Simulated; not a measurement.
The system is KNi2S2.

```
Ni K S
1.0
    -1.89550    1.89550    6.41450
     1.89550   -1.89550    6.41450
     1.89550    1.89550   -6.41450
Ni K S
2 1 2
Cartesian
  1.8955 0.0000 3.2073
  0.0000 1.8955 3.2073
  0.0000 0.0000 0.0000
  0.0000 0.0000 8.2106
  0.0000 0.0000 4.6184
```

| Quantity | Value |
| --- | --- |
| Program | unnamed code |
| Task | relaxation of cell and atoms |
| Functional | PBE |
| Dispersion | D3(BJ) |
| Potentials or basis | built-in PAW |
| Cutoff | 420 eV (not typed: the program's choice for these potentials) |
| k mesh | 10 × 10 × 10 |
| Occupations | fermi-dirac, width 0.05 eV |
| Spin | collinear spin, ferromagnetic start |
| Starting moments | [1.0, 1.0, 0.0, 0.0, 0.0] μB |

At the start: volume 18.44 Å³/atom.

Question: Where does the relaxation end?

Answer: It ends after 11 steps and the volume is 17.24 Å³/atom (-6.5 %); space group I4/mmm (No. 139, to 0.05 Å); moment 0.00 μB per cell.

The path:
| step | energy change (eV) | largest force (eV/Å) | volume (Å³) |
| --- | --- | --- | --- |
| 1 | 0.0000 | 1.2385 | 92.19 |
| 2 | -0.1613 | 0.6594 | 90.78 |
| 3 | -0.2298 | 0.1021 | 86.74 |
| 4 | -0.2367 | 0.0857 | 87.07 |
| 5 | -0.2421 | 0.1607 | 86.99 |
| 6 | -0.2515 | 0.2284 | 86.89 |
| 7 | -0.2647 | 0.1636 | 86.62 |
| 8 | -0.2673 | 0.1295 | 85.95 |
| 9 | -0.2690 | 0.0191 | 86.09 |
| 10 | -0.2691 | 0.0002 | 86.20 |
| 11 | -0.2680 | 0.0003 | 86.20 |

Final structure:
```cif
data_structure
_symmetry_space_group_name_H-M 'P 1'
_symmetry_Int_Tables_number 1
_cell_length_a 6.6612
_cell_length_b 6.6612
_cell_length_c 6.6612
_cell_angle_alpha 147.244
_cell_angle_beta 147.244
_cell_angle_gamma 47.003
_cell_volume 86.20
loop_
_atom_site_label
_atom_site_type_symbol
_atom_site_fract_x
_atom_site_fract_y
_atom_site_fract_z
_atom_site_occupancy
Ni1 Ni 0.25000 0.75000 0.50000 1
Ni2 Ni 0.75000 0.25000 0.50000 1
K1 K 0.00000 0.00000 0.00000 1
S1 S 0.64986 0.64986 0.00000 1
S2 S 0.35014 0.35014 0.00000 1
```

Caveat: the plane-wave basis is chosen anew once the cell has moved, so the energies of steps on either side of that aren't comparable; the starting moments weren't kept.

Run time: the PBE+D3(BJ) cell relaxation behind this (5 atoms in its input) took 2.1 min (wall time) on 2 threads of Intel Xeon 6975P-C (Granite Rapids), with a peak memory of 0.8 GiB. The command was `dft run input.yaml --threads 2 --pin off --max-ram 5632MiB --backend cpu --events-out ev --progress --plain --runs-dir out`. The host was shared, and the program was a development build.
